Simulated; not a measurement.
# Stress against strain in Bi

```yaml
crystal:
  lattice:
    - [4.53900, 0.00000, 0.00000]
    - [-2.26950, 3.93089, 0.00000]
    - [0.00000, 0.00000, 11.82900]
  atoms:
    - { symbol: Bi, position: [0.33333, 0.66667, 0.25000] }
    - { symbol: Bi, position: [0.66667, 0.33333, 0.75000] }
```

Atoms are numbered in the order listed.

The cell comes from COD entry 9011614, which wasn't checked; take it as a given geometry.

No spin–orbit coupling, which matters for the heavy atoms here.

Theory: DFT, PBE, all-electron LAPW, scalar-relativistic.

Numerical set-up: a Γ-centred 9×9×3 k mesh, Fermi–Dirac smearing of 0.03 eV, basis error target 0.5 meV/atom, no spin polarisation.

The strain is applied along the Cartesian axes of the cell as listed (the other components stay zero). Fractional coordinates are held (clamped ions).

σ is the change of stress from the unstrained cell, whose pressure is -3.27 GPa (positive in compression); in σ tension is positive, so slopes are stress–strain coefficients at that pressure. In a metal the k mesh adds noise.

Only quantities that a quadratic follows smoothly over the whole series are listed; rougher ones are left out.

| εzz | σzz (GPa) | σxx (GPa) |
| --- | --- | --- |
| -0.0300 | 0.14 | 0.12 |
| -0.0200 | 0.09 | 0.08 |
| 0.0000 | 0.00 | 0.00 |
| 0.0100 | -0.04 | -0.04 |
| 0.0200 | -0.07 | -0.08 |
| 0.0300 | -0.10 | -0.12 |

(1) Fit the series and read off the stiffness at zero strain.

(2) One run, at εzz = -0.0100, is withheld. Predict its row.

Answers

(1) Least-squares fits y = p0 + p1 x + p2 x² to the rows give σzz (GPa): p1 = -4.01, p2 = 23; σxx (GPa): p1 = -4, p2 = -5.8e-14. So C33 = -4 GPa and C13 = -4 GPa, for these axes.

(2) The fits give 0.04, 0.04; the run gave 0.04, 0.04.

Cost: 7 timed runs behind this (inputs of 2 atoms) needed 6 to 6.8 s of wall time each (median 6.3 s), on one thread of Intel Xeon Platinum 8488C (Sapphire Rapids), where recorded. Launch command of the longest: `dft run input.yaml --threads 1 --pin off --max-ram 3072MiB --backend cpu --events-out ev --progress --plain --runs-dir out`. Some hosts were shared, so the times are rough. The program was a development build.
